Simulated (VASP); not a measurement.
# LiTaO3 (R3c) in VASP: a series of runs

The runs below take LiTaO3 through relaxation of cell and atoms, with PBE.

All numbers are computed with VASP 6.6.1; they aren't measurements. Logs are shortened: lines on timing, memory, paths and dates and some standing lists are left out, and cuts for length are marked.

## 1. The crystal as given

The structure is trigonal, space group R3c (No. 161). Conventional cell: a = 5.154 Å, b = 5.154 Å, c = 13.783 Å, α = 90.00°, β = 90.00°, γ = 120.00°. Li (site symmetry 3) is surrounded by 6 O at 2.04 to 2.31 Å. Ta (site symmetry 3) has 6 O at 1.91 to 2.07 Å as nearest neighbours. Around O (site symmetry 1) lie 2 Ta at 1.91 to 2.07 Å and 1 Li at 2.04 Å.

## 2. Relaxation of cell and atoms, PBE

Input file INCAR:

```
  ALGO = Normal
  EDIFF = 1E-6
  EDIFFG = -0.01
  ENCUT = 600
  GGA = PE
  IBRION = 2
  ISIF = 3
  ISMEAR = 0
  KPAR = 4
  LASPH = True
  LCHARG = False
  LREAL = False
  LWAVE = False
  NELM = 80
  NSW = 90
  PREC = Accurate
  SIGMA = 0.03
```

Input file KPOINTS:

```
k-points
0
Gamma
  6 6 6
```

Input file POSCAR:

```
LiTaO3
1.0
    2.5770000000      1.4878316400      4.5943333300
   -2.5770000000      1.4878316400      4.5943333300
    0.0000000000     -2.9756632900      4.5943333300
Li Ta O
2 2 6
Direct
    0.2808000000      0.2808000000      0.2808000000
    0.7808000000      0.7808000000      0.7808000000
    0.0009000000      0.0009000000      0.0009000000
    0.5009000000      0.5009000000      0.5009000000
    0.1192700000      0.3637000000      0.7264300000
    0.7264300000      0.1192700000      0.3637000000
    0.3637000000      0.7264300000      0.1192700000
    0.2264300000      0.8637000000      0.6192700000
    0.8637000000      0.6192700000      0.2264300000
    0.6192700000      0.2264300000      0.8637000000
```

Potentials or basis: VASP PAW PBE potentials, release 64 (Li_sv, Ta_pv, O).

Command:

```console
$ cat potpaw_PBE.64/Li_sv/POTCAR potpaw_PBE.64/Ta_pv/POTCAR potpaw_PBE.64/O/POTCAR > POTCAR
$ mpirun -np 4 vasp_std > vasp.out
```

OUTCAR:

```text
EDIFF = 1E-6
   EDIFFG = -0.01
   ENCUT = 600
   GGA = PE
   IBRION = 2
   ISIF = 3
   ISMEAR = 0
   LASPH = True
   LREAL = False
   NELM = 80
   NSW = 90
   PREC = Accurate

 ion  position               nearest neighbor table
   1  0.281  0.281  0.281-   8 2.04   9 2.04  10 2.04   4 3.03   3 3.07   3 3.07   3 3.07
   2  0.781  0.781  0.781-   7 2.04   5 2.04   6 2.04   3 3.03   4 3.07   4 3.07   4 3.07
   3  0.001  0.001  0.001-   5 1.91   7 1.91   6 1.91   9 2.07  10 2.07   8 2.07   2 3.03   1 3.07
                             1 3.07   1 3.07
   4  0.501  0.501  0.501-   9 1.91   8 1.91  10 1.91   5 2.07   6 2.07   7 2.07   1 3.03   2 3.07
                             2 3.07   2 3.07
   5  0.119  0.364  0.726-   3 1.91   2 2.04   4 2.07
   6  0.726  0.119  0.364-   3 1.91   2 2.04   4 2.07
   7  0.364  0.726  0.119-   3 1.91   2 2.04   4 2.07
   8  0.226  0.864  0.619-   4 1.91   1 2.04   3 2.07
   9  0.864  0.619  0.226-   4 1.91   1 2.04   3 2.07
  10  0.619  0.226  0.864-   4 1.91   1 2.04   3 2.07

  LATTYP: Found a trigonal (rhomboedric) cell.
 ALAT       =     5.4737985655
 COS(alpha) =     0.5567168640

  Lattice vectors:

 A1 = (   2.5770000000,   1.4878316400,   4.5943333300)
 A2 = (  -2.5770000000,   1.4878316400,   4.5943333300)
 A3 = (   0.0000000000,  -2.9756632900,   4.5943333300)

Analysis of symmetry for initial positions (statically):
=====================================================================
 Subroutine PRICEL returns:
 Original cell was already a primitive cell.

 Routine SETGRP: Setting up the symmetry group for a
 trigonal (rhombohedral) supercell.

 Subroutine GETGRP returns: Found  6 space group operations
 (whereof  3 operations were pure point group operations)
 out of a pool of 12 trial point group operations.

The static configuration has the point symmetry C_3 .
 The point group associated with its full space group is C_3v.

Analysis of symmetry for dynamics (positions and initial velocities):
=====================================================================
 Subroutine PRICEL returns:
 Original cell was already a primitive cell.

 Routine SETGRP: Setting up the symmetry group for a
 trigonal (rhombohedral) supercell.

 Subroutine GETGRP returns: Found  6 space group operations
 (whereof  3 operations were pure point group operations)
 out of a pool of 12 trial point group operations.

The dynamic configuration has the point symmetry C_3 .
 The point group associated with its full space group is C_3v.

[... 139 lines left out ...]
   GGA     = PE    functional components
   LHFCALC =     F    Hartree Fock is set to
   AEXX    =    0.0000 exact exchange contribution
   IVDW    =     0    specifies the selected vdW correction
   LEPSILON=     F    determine dielectric tensor
   LRPA    =     F    only Hartree local field effects (RPA)
 conjugate gradient relaxation of ions
 non-spin polarized calculation
 Gauss-broadening in eV      SIGMA  =   0.03
  energy-cutoff  :      600.00
  volume of cell :      105.69
 maximum number of plane-waves:      3549
 NGX is ok and might be reduce to    48
   NGX = 21   NGY = 21   NGZ = 21

--------------------------------------- Ionic step        1  -------------------------------------------

 number of electron      64.0000002 magnetization

 Free energy of the ion-electron system (eV)
  ---------------------------------------------------
  ext. energy  EPLUGINS =         0.00000000
  ---------------------------------------------------
  free energy    TOTEN  =       -84.34505276 eV

  energy without entropy =      -84.34505276  energy(sigma->0) =      -84.34505276

------------------------ aborting loop because EDIFF is reached ----------------------------------------

  FORCE on cell =-STRESS in cart. coord.  units (eV):
  Direction    XX          YY          ZZ          XY          YZ          ZX
  --------------------------------------------------------------------------------------
  -------------------------------------------------------------------------------------
  Total        3.7781817      3.7781817      3.6823273      0.0000000     -0.0000000      0.0000000
  in kB       57.2732012     57.2732012     55.8201517      0.0000000     -0.0000000      0.0000000
  external PRESSURE =      56.7888514 kB  Pullay stress =       0.0000000 kB
[... 113 lines left out ...]
  FREE ENERGIE OF THE ION-ELECTRON SYSTEM (eV)
  ---------------------------------------------------
  free  energy   TOTEN  =       -84.3906464488 eV

  energy  without entropy=      -84.3906464488  energy(sigma->0) =      -84.39064645

[... ionic steps 4 to 10 ...]

--------------------------------------- Ionic step       11  -------------------------------------------

 number of electron      63.9999998 magnetization

------------------------ aborting loop because EDIFF is reached ----------------------------------------
[... 83 lines left out ...]
--------------------------------------- Ionic step       13  -------------------------------------------

 number of electron      63.9999998 magnetization

 Free energy of the ion-electron system (eV)
  ---------------------------------------------------
  ext. energy  EPLUGINS =         0.00000000
  ---------------------------------------------------
  free energy    TOTEN  =       -84.39363908 eV

  energy without entropy =      -84.39363908  energy(sigma->0) =      -84.39363908

 E-fermi :   1.7601     XC(G=0): -10.7412

 val. band max:        1.5964748131   @ k =   0.1667   0.1667   0.1667
 cond. band min:       5.3059107526   @ k =   0.0000   0.0000   0.0000
 fundamental gap:      3.7094359395
 Fermi energy:         1.7601437777

 k-point     1 :       0.0000    0.0000    0.0000
  band No.  band energies     occupation
      1     -41.1390      2.00000
      2     -41.1365      2.00000
      3     -32.1717      2.00000
      4     -32.1717      2.00000
      5     -32.1437      2.00000
      6     -32.0700      2.00000
[... 973 lines left out ...]
     37       7.3429      0.00000
     38       7.5898      0.00000

 [... further k-points ...]

------------------------ aborting loop because EDIFF is reached ----------------------------------------

  FORCE on cell =-STRESS in cart. coord.  units (eV):
  Direction    XX          YY          ZZ          XY          YZ          ZX
  --------------------------------------------------------------------------------------
  -------------------------------------------------------------------------------------
  Total       -0.0350449     -0.0350449      0.0056063      0.0000000     -0.0000000      0.0000000
  in kB       -0.5185913     -0.5185913      0.0829611      0.0000000     -0.0000000      0.0000000
  external PRESSURE =      -0.3180738 kB  Pullay stress =       0.0000000 kB
[... 25 lines left out ...]
  FREE ENERGIE OF THE ION-ELECTRON SYSTEM (eV)
  ---------------------------------------------------
  free  energy   TOTEN  =       -84.3936390838 eV

  energy  without entropy=      -84.3936390838  energy(sigma->0) =      -84.39363908

 reached required accuracy - stopping structural energy minimisation
```

CONTCAR:

```text
LiTaO3
   1.00000000000000
     2.5956725690269060    1.4986122526895487    4.6389447155644454
    -2.5956725690269060    1.4986122526895487    4.6389447155644454
     0.0000000000000000   -2.9972245155488668    4.6389447155960211
  Li              Ta              O
     2     2     6
Direct
     0.2819429324236590    0.2819429324236590    0.2819429324236651
     0.7819429324236590    0.7819429324236590    0.7819429324236653
     0.9999277086605055    0.9999277086605055    0.9999277086604726
     0.4999277086605057    0.4999277086605057    0.4999277086604726
     0.1185033997547202    0.3636585927839869    0.7270673663771271
     0.7270673663771295    0.1185033997547443    0.3636585927839963
     0.3636585927839887    0.7270673663771071    0.1185033997547418
     0.2270673663771072    0.8636585927839887    0.6185033997547417
     0.8636585927839868    0.6185033997547200    0.2270673663771271
     0.6185033997547443    0.2270673663771295    0.8636585927839961

  0.00000000E+00  0.00000000E+00  0.00000000E+00
  0.00000000E+00  0.00000000E+00  0.00000000E+00
  0.00000000E+00  0.00000000E+00  0.00000000E+00
  0.00000000E+00  0.00000000E+00  0.00000000E+00
  0.00000000E+00  0.00000000E+00  0.00000000E+00
  0.00000000E+00  0.00000000E+00  0.00000000E+00
  0.00000000E+00  0.00000000E+00  0.00000000E+00
  0.00000000E+00  0.00000000E+00  0.00000000E+00
  0.00000000E+00  0.00000000E+00  0.00000000E+00
  0.00000000E+00  0.00000000E+00  0.00000000E+00
```

Wall time 5.1 min (4 MPI ranks of Intel Xeon Platinum 8375C at 2.90GHz (Ice Lake), shared host); peak memory 0.42 GiB.

What came out:

| Quantity | Value |
| --- | --- |
| Free energy | -84.3936 eV |
| Relaxed volume | 10.83 Å³/atom |
| Relaxed cell | a = 5.523 Å, b = 5.523 Å, c = 5.523 Å, α = 56.07°, β = 56.07°, γ = 56.07° |
| Space group after relaxing (to 0.05 Å) | R3c (No. 161) |
| Energy gained by relaxing | 4.9 meV/atom |
| Ionic steps | 13 |
| Pressure after relaxing | 0.0 GPa |
| Largest force after relaxing | 0.005 eV/Å |
| Band gap on the k mesh | 3.71 eV, indirect (least direct gap 3.73 eV) |

Forces in eV/Å, atoms in the order of the input:
```
Li   0.000  0.000  0.005
Li   0.000  0.000  0.005
Ta   0.000  0.000  0.005
Ta   0.000  0.000  0.005
O    0.000  0.001 -0.003
O   -0.001 -0.001 -0.003
O    0.001  0.000 -0.003
O   -0.001  0.000 -0.003
O    0.000  0.001 -0.003
O    0.001 -0.001 -0.003
```

The path:
```
step  energy change (eV)  largest force (eV/Å)  pressure (GPa)  volume (Å³)
   1              0.0000                0.2869            5.68       105.69
   2              0.0531                0.5177           -7.31       111.53
   3             -0.0456                0.0909            0.06       107.99
   4             -0.0456                0.0856            0.17       107.94
   5             -0.0474                0.0400            0.07       108.11
   6             -0.0479                0.0490           -0.01       108.24
   7             -0.0482                0.0226           -0.07       108.26
   8             -0.0483                0.0183           -0.13       108.28
   9             -0.0483                0.0147            0.23       108.13
  10             -0.0484                0.0157            0.06       108.20
  11             -0.0484                0.0122            0.04       108.21
  12             -0.0485                0.0104            0.01       108.24
  13             -0.0486                0.0051           -0.03       108.27
```

Final structure:
```yaml
crystal:
  lattice:
    - [2.59567, 1.49861, 4.63894]
    - [-2.59567, 1.49861, 4.63894]
    - [0.00000, -2.99722, 4.63894]
  atoms:
    - { symbol: Li, position: [0.28194, 0.28194, 0.28194] }
    - { symbol: Li, position: [0.78194, 0.78194, 0.78194] }
    - { symbol: Ta, position: [0.99993, 0.99993, 0.99993] }
    - { symbol: Ta, position: [0.49993, 0.49993, 0.49993] }
    - { symbol: O, position: [0.11850, 0.36366, 0.72707] }
    - { symbol: O, position: [0.72707, 0.11850, 0.36366] }
    - { symbol: O, position: [0.36366, 0.72707, 0.11850] }
    - { symbol: O, position: [0.22707, 0.86366, 0.61850] }
    - { symbol: O, position: [0.86366, 0.61850, 0.22707] }
    - { symbol: O, position: [0.61850, 0.22707, 0.86366] }
```

Levels at points of the mesh, in eV from the valence-band top:
```
           k point  band 28  band 29  band 30  band 31  band 32  band 33  band 34  band 35  band 36  band 37
(0.00, 0.00, 0.00)    -0.46    -0.46    -0.35    -0.02    -0.02     3.71     3.71     4.04     5.70     5.70
(0.50, 0.00, 0.00)    -0.39    -0.34    -0.34    -0.24    -0.24     4.53     4.53     5.16     5.16     5.36
(0.50, 0.50, 0.00)    -1.02    -0.93    -0.55    -0.43    -0.25     3.76     4.41     4.97     5.08     5.79
(0.50, 0.50, 0.50)    -0.70    -0.29    -0.29    -0.29    -0.29     5.08     5.08     5.34     5.34     5.34
```

Caveat: the cutoff is under 1.25 times the usual one of these potentials, so pressure, stress and relaxed cells hold a basis-set (Pulay) error; spin-orbit coupling is left out, which moves the levels of the heavy elements.

(Part 1 of 2 ends here.)
